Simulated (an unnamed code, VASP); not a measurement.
# One calculation of Al2Ru, two programs

```
Ru Al
1.0
    -1.56042    1.56042    4.22181
     1.56042   -1.56042    4.22181
     1.56042    1.56042   -4.22181
Ru Al
1 2
Direct
  0.00000 0.00000 0.00000
  0.34080 0.34080 0.00000
  0.65920 0.65920 0.00000
```

The cell comes from a database or a generator and needn't be the stable form of this composition.

Alike in both runs: task single point; functional PBE; k mesh 12 × 12 × 12; occupations gaussian, width 0.1 eV; no spin polarisation.

|  | VASP | unnamed code |
| --- | --- | --- |
| version | VASP 6.6.1 | unnamed code |
| potentials or method | VASP PAW PBE potentials, release 64 (Ru, Al) | unnamed-code PAW |
| plane-wave cutoff (eV) | 500 | 420 |
| valence electrons in the cell | 14 | 22 |

VASP gave:

* gap on the k mesh at the Fermi level (eV): none
* pressure (GPa): 4.0
* largest component of the traceless stress (GPa): 0.52
* rms of the force components (eV/Å): 0.031

Estimate the unnamed code's values.

gap on the k mesh at the Fermi level (eV): none; pressure (GPa): 4.0; largest component of the traceless stress (GPa): 0.56; rms of the force components (eV/Å): 0.026.

Atom by atom the forces differ by 0.005 eV/Å (rms over components). A gap of «none» marks a metal or a gap that the smearing closes. The two sets of potentials don't hold the same shells in valence.

Time and hardware:

|  | VASP | unnamed code |
| --- | --- | --- |
| wall time | not given | 3 s |
| run on | 1 core | 2 threads |
| processor | Intel Xeon Platinum 8375C (Ice Lake) | Arm Neoverse V1 |
| launch command | `mpirun -np 1 vasp_std > vasp.out` | `dft run input.yaml --threads 2 --pin off --max-ram 5632MiB --backend cpu --events-out ev --progress --plain --runs-dir out` |

Each time is that of a single run on a host shared with other jobs, which can slow it. A run may also have computed things that aren't shown. The unnamed code was a development build.
